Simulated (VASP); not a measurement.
Runs of VASP 6.6.1 on TlCl. Symmetry: Pm-3m, No. 221, cubic system. Conventional cell: a = 3.834 Å, b = 3.834 Å, c = 3.834 Å, α = 90.00°, β = 90.00°, γ = 90.00°. Around Tl (site symmetry m-3m) lie 8 Cl at 3.32 Å. Cl (site symmetry m-3m) is surrounded by 8 Tl at 3.32 Å. 

| task | level | potentials or basis | spin | cell | k mesh | cutoff (eV) | smearing | optimiser | other keys | gap on the mesh (eV) | pressure (GPa) | moment (μB) |
| --- | --- | --- | --- | --- | --- | --- | --- | --- | --- | --- | --- | --- |
| single point | LDA | VASP PAW LDA potentials, release 64 (Tl_d_GW, Cl_GW) | off | as given | 7 × 7 × 7 | 550 | gaussian 0.1 eV | - | - | 2.34 | (a) | - |
| relaxation of cell and atoms | PBE+D3(BJ) | VASP PAW PBE potentials, release 54 (Tl, Cl) | off | relaxed | 7 × 7 × 7 | 580 | tetrahedron | LBFGS | - | 2.55 | 0.0 | - |
| electric field gradients | r2SCAN | VASP PAW PBE potentials, release 64 (Tl_d, Cl_h) | collinear, ferromagnetic start, SOC | as given | 5 × 5 × 5 | 900 | gaussian 0.05 eV | - | - | - | 0.0 | 0.00 |
| band structure | SCAN+rVV10 | VASP PAW PBE potentials, release 54 (Tl, Cl) | collinear, zero start, SOC | volume scaled by 1.04 | 5 × 5 × 5 | 500 | fermi-dirac 0.02 eV | - | - | - | -2.6 | 0.00 |

Task: Estimate the missing entries.

Result: (a) -3.2.

Caveats: spin-orbit coupling is left out, which as a rule narrows the gap of such compounds by several tenths of an eV (some runs); an odd mesh through Γ misses points on the zone boundary, where band edges often lie (some runs); the PAW data sets were made with another functional, which shifts forces and pressure a little (some runs).

A k mesh can miss the band edges, and rows without SOC leave out spin-orbit coupling on Tl.

The runs don't all hold the same shells in valence.

Time and hardware: 4 timed runs behind this (inputs of 2 atoms) needed 12 s to 9.2 min of wall time each, on one MPI rank of Intel Xeon 6975P-C (Granite Rapids). For example: LDA single point, 12 s; PBE+D3(BJ) cell relaxation, 41 s. Launch command of the longest: `mpirun -np 1 vasp_ncl > vasp.out`. Each time covers all that its run computed. The hosts were shared, so the times are rough.
